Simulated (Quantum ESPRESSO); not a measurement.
The system is ZnGeP2.

```
Ge Zn P
1.0
    -2.73000    2.73000    5.38000
     2.73000   -2.73000    5.38000
     2.73000    2.73000   -5.38000
Ge Zn P
2 2 4
Direct
  0.25000 0.75000 0.50000
  0.50000 0.50000 0.00000
  0.75000 0.25000 0.50000
  0.00000 0.00000 0.00000
  0.13900 0.62500 0.01400
  0.87500 0.86100 0.48600
  0.61100 0.12500 0.98600
  0.37500 0.38900 0.51400
```

```yaml
Program: Quantum ESPRESSO 7.5
Task: single point
Functional: PBE
Potentials_or_basis: SSSP 1.3 efficiency PBE
Cutoff: 748 eV
Density_cutoff: 5987 eV
k_mesh: 7 × 7 × 7
Occupations: fermi-dirac, width 0.05 eV
Spin: no spin polarisation
```

On this cell: pressure 2.3 GPa; largest force 0.696 eV/Å; band gap on the k mesh 1.34 eV, indirect (least direct gap 1.48 eV).

The same run follows on a disturbed copy (atoms moved at random, drawn with an rms of 0.05 Å):

```
Ge Zn P
1.0
    -2.73000    2.73000    5.38000
     2.73000   -2.73000    5.38000
     2.73000    2.73000   -5.38000
Ge Zn P
2 2 4
Direct
  0.24915 0.74592 0.49932
  0.50446 0.50078 0.00237
  0.74288 0.25271 0.50759
  0.99452 0.99440 0.99498
  0.14133 0.62426 0.01574
  0.87299 0.86548 0.49151
  0.60847 0.12320 0.98936
  0.37264 0.37521 0.49989
```

What does the disturbed cell give?

The energy moves by -0.5 meV/atom; pressure 2.1 GPa; largest force 0.768 eV/Å; band gap on the k mesh 1.17 eV, indirect (least direct gap 1.34 eV).

Forces on the atoms (eV/Å):
```
Ge   0.050 -0.052  0.018
Ge  -0.253 -0.205 -0.207
Zn  -0.313  0.244  0.527
Zn   0.060  0.001 -0.175
P   -0.059 -0.750 -0.099
P    0.282  0.141  0.143
P    0.054  0.754  0.133
P    0.178 -0.133 -0.341
```

Stress tensor (GPa, compression positive):
```
 2.03 -0.09 -0.02
-0.09  2.40  0.41
-0.02  0.41  1.91
```

Caveats: an odd mesh through Γ misses points on the zone boundary, where band edges often lie.

Timing: of two timed runs behind this (PBE single point; inputs of 8 atoms), the shorter took 5 min of wall time and the longer 20 min, on 2 MPI ranks of Arm Neoverse V1. Launch command: `OMP_NUM_THREADS=1 mpirun -n 2 pw.x -nk 2 -in pw.in > pw.out`. The hosts were shared, so the times are rough.
